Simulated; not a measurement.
Space group I4/mcm (No. 140). a = 6.625 Å, b = 6.625 Å, c = 5.388 Å, α = 90.00°, β = 90.00°, γ = 90.00°
```
atom site symmetry x y z
  Zr    8h m.2m  0.1533  0.6533  0.0000
  Ga    4a       422  0.0000  0.0000  0.2500
```

Equation of state of this Zr₂Ga structure (not necessarily the ground state), with shape and atoms relaxed at each volume where symmetry leaves them free. It has no gap at any of these volumes. Method: DFT PBEsol, scalar-relativistic, plane waves, PAW.

Cutoff 420 eV; k points 8×8×8 on the computed 6-atom cell (Γ-centred); Gaussian smearing, width 0.10 eV; no spin polarisation.

| V (Å³/atom) | E − E(largest V) (meV/atom) | P (GPa) |
| --- | --- | --- |
| 18.525 | 4.30 | 8.00 |
| 19.116 | -17.08 | 3.71 |
| 19.708 | -23.65 | -0.01 |
| 20.299 | -17.37 | -3.23 |
| 20.890 | 0.00 | -6.02 |

Problem. Fit a third-order Birch–Murnaghan equation to E(V).

Solution. V0 = 19.70 Å³/atom, B0 = 116 GPa, B0' = 3.8.

Cost: 5 runs of about 6.9 core-minutes in all, on Arm Neoverse V1 (shared hosts).